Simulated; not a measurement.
# C: stress in a strained cell

C is deformed so: equal xx and yy strain of +2 %. What stress and forces result, by LAPW, PAW and all-electron datasets made for the crystal?

Method: DFT PBEsol, scalar-relativistic.

5 further runs of the same task are left out: 5 that didn't finish.

### Step 1. The starting structure

Symmetry: R-3m, No. 166, trigonal system. Conventional cell: a = 2.456 Å, b = 2.456 Å, c = 10.041 Å, α = 90.00°, β = 90.00°, γ = 120.00°. C (site symmetry 3m) is surrounded by 3 C at 1.42 Å.

Structure file:

```cif
data_structure
_symmetry_space_group_name_H-M 'R-3m:H'
_symmetry_Int_Tables_number 166
_cell_length_a 2.4561
_cell_length_b 2.4561
_cell_length_c 10.0410
_cell_angle_alpha 90.000
_cell_angle_beta 90.000
_cell_angle_gamma 120.000
_cell_volume 52.45
loop_
_atom_site_label
_atom_site_type_symbol
_atom_site_symmetry_multiplicity
_atom_site_Wyckoff_symbol
_atom_site_fract_x
_atom_site_fract_y
_atom_site_fract_z
_atom_site_occupancy
C1 C 6 c 0.00000 0.00000 0.16400 1
```

The file gives the conventional cell by its symmetry; the runs use the cell typed in the input.

Atoms are numbered in the order of the input: C1, C2.

### Step 2. The deformed structure

Space group R-3m before, R-3m after.

### Step 3. All-electron LAPW

Contents of input.yaml:

```yaml
crystal:
  lattice:
    - [1.2525868734, 0.7231813685, 3.3470108394]
    - [-1.2525868734, 0.7231813685, 3.3470108394]
    - [0.0, -1.4463627371, 3.3470108394]
  atoms:
    - { symbol: C, position: [0.164, 0.164, 0.164] }
    - { symbol: C, position: [0.836, 0.836, 0.836] }
kpoints:
  mp_grid: { grid: [17, 17, 17] }
  band_path:
    path:
      - [0.0, 0.0, 0.0]
      - [0.5, 0.5, 0.5]
      - [0.8022097953, 0.1977902047, 0.5]
      - [0.5, -0.1977902047, 0.1977902047]
      - [0.5, 0.0, 0.0]
      - [0.0, 0.0, 0.0]
      - [0.3488951024, -0.3488951024, 0.0]
      - [0.6511048976, 0.0, 0.3488951024]
      - [0.5, 0.0, 0.5]
    npoints: 5
scf:
  occupations: { method: fermi_dirac, width: 0.03 }
hamiltonian:
  xc: pbesol
  pseudopotentials: { kind: all_electron, lapw: { basis_error: 0.0005 } }
output:
  forces: true
  stress: true
  eigenvalues: true
```

Started as:

```
$ dft run input.yaml --threads 1 --pin off --max-ram 3072MiB --backend cpu --events-out ev --progress --plain --runs-dir out
```

### Step 4. PAW with frozen cores

Contents of input.yaml:

```yaml
crystal:
  lattice:
    - [1.2525868734, 0.7231813685, 3.3470108394]
    - [-1.2525868734, 0.7231813685, 3.3470108394]
    - [0.0, -1.4463627371, 3.3470108394]
  atoms:
    - { symbol: C, position: [0.164, 0.164, 0.164] }
    - { symbol: C, position: [0.836, 0.836, 0.836] }
kpoints:
  mp_grid: { grid: [17, 17, 17] }
scf:
  occupations: { method: fermi_dirac, width: 0.03 }
hamiltonian:
  xc: pbesol
  pseudopotentials: { kind: paw }
output:
  forces: true
  stress: true
  eigenvalues: true
  efg: { contact_densities: true }
```

### Step 5. All-electron PAW on datasets made for the crystal

input.yaml, as its differences from that of step 4:

```diff
@@ -14,3 +14,3 @@
   xc: pbesol
-  pseudopotentials: { kind: paw }
+  pseudopotentials: { kind: all_electron, datasets: crystal }
 output:
```

(Steps that only read results are left out.)

**Question.** What will these runs give? Wanted: pressure; largest shear or deviatoric stress.

The runs gave:

| quantity | value |
| --- | --- |
| pressure | LAPW -14.28, PAW -14.24, crystal datasets -14.27 GPa |
| largest shear or deviatoric stress (LAPW) | 15.24 GPa |

**Reading.** The largest part of the stress beyond the pressure is 15.24 GPa in size, in the zz component; the atoms are carried along and not relaxed. No run of the undeformed cell stands beside it, so the pressure holds what the given cell had before the change. PAW: stress within 0.06 GPa of LAPW, forces within 1 meV/Å. Crystal datasets: stress within 0.01 GPa of LAPW, forces within 1 meV/Å.

**Sources of the measured values.**

Fullerene $\mathrm{C_{60}}$: measured properties of the molecular solid

The space group $R\bar{3}m$ belongs to the rhombohedral polymer of $\mathrm{C_{60}}$, but the values below describe unpolymerised molecules, whose pure solid is face-centred cubic at room temperature. The Raman pentagon-pinch mode shows this for the films in which it was measured, since in the polymer it lies roughly $60\ \mathrm{cm^{-1}}$ lower.

That mode, $A_g(2)$, was found at $1465\ \mathrm{cm^{-1}}$ in a 160 nm film on Si(100), with 514.5 nm excitation [3], and at $1468\ \mathrm{cm^{-1}}$ in a film between gold mirrors, where tuning the cavity enhanced it selectively [4]. Calibration or laser heating could account for the difference. The cavity spectra also gave the lowest $H_g$ mode at $270\ \mathrm{cm^{-1}}$ and the breathing mode $A_g(1)$ at $495\ \mathrm{cm^{-1}}$ [4]. All three were measured at room temperature. Anharmonicity places the observed pinch mode below its harmonic frequency, by roughly 1 to 2%.

Neutral $\mathrm{C_{60}}$ segregated within nominal $\mathrm{Na_2C_{60}}$ absorbs in the infrared at $1428\ \mathrm{cm^{-1}}$, the $T_{1u}(4)$ mode, at room temperature [2]. In the same material, a $^{13}\mathrm{C}$ NMR line at 143 ppm relative to TMS, which appeared with a repetition time of 250 s, was assigned to the neutral molecules [2].

The optical absorption edge of an unirradiated 230 nm film on quartz gave a gap of 1.97 eV; reported gaps run from about 1.5 eV in highly crystalline films to 2.3 eV in highly disordered ones [3]. Two-photon photoemission from a film on graphite gave a HOMO–LUMO separation of 2.9 eV, read from peak to peak for the outermost layer and dependent on the assignment of one peak to the LUMO of the neutral molecule [1]. The paper holds that it exceeds the bulk gap because surface molecules have fewer neighbours, but the bulk gap it cites was taken from thresholds, not peaks [1]; peak-to-peak separations from direct and inverse photoemission are larger, roughly 3.5 eV. The optical and transport gaps are different quantities: electron–hole attraction lowers the optical gap below the transport gap. Photoelectron spectroscopy put the HOMO onset 1.8 eV below the Fermi level on graphite [1].

The C 1s binding energy was 284.6 eV in air-exposed powder pressed into a pellet [5], and 285.0 eV for the fitted $sp^2$ component of a partly surface-oxidised powder [6]. Energy referencing and peak fitting may both contribute to the difference. In X-ray absorption by free-standing crystallites, the last $\pi^*$ peak lies at 288.5 eV, assigned to an $a_g$ orbital with the help of calculation [5].

Sources

[1] "Direct observation of photocarrier electron dynamics in C60 films on graphite by time-resolved two-photon photoemission" (2016, doi:10.1038/srep35853)
[2] "Phase segregation on the nanoscale in Na2C60" (2006, arXiv:cond-mat/0607245)
[3] "Swift Heavy Ion Induced Modification Studies of C60 Thin Films" (2002, arXiv:cond-mat/0207602)
[4] "Microcavity Enhanced Raman Spectroscopy of Fullerene C60 Bucky Balls" (2020, doi:10.3390/s20051470)
[5] "Spectromicroscopy of C60 and azafullerene C59N: Identifying surface adsorbed water" (2016, doi:10.1038/srep35605)
[6] "Fullerene Rosette: Two-Dimensional Interactive Nanoarchitectonics and Selective Vapor Sensing" (2022, doi:10.3390/ijms23105454)

Cost: 3 timed runs behind this (inputs of 2 atoms) needed 2.3 to 26 s of wall time each, on one thread of Intel Xeon 6975P-C (Granite Rapids). The hosts were shared, so the times are rough. The program was a development build.
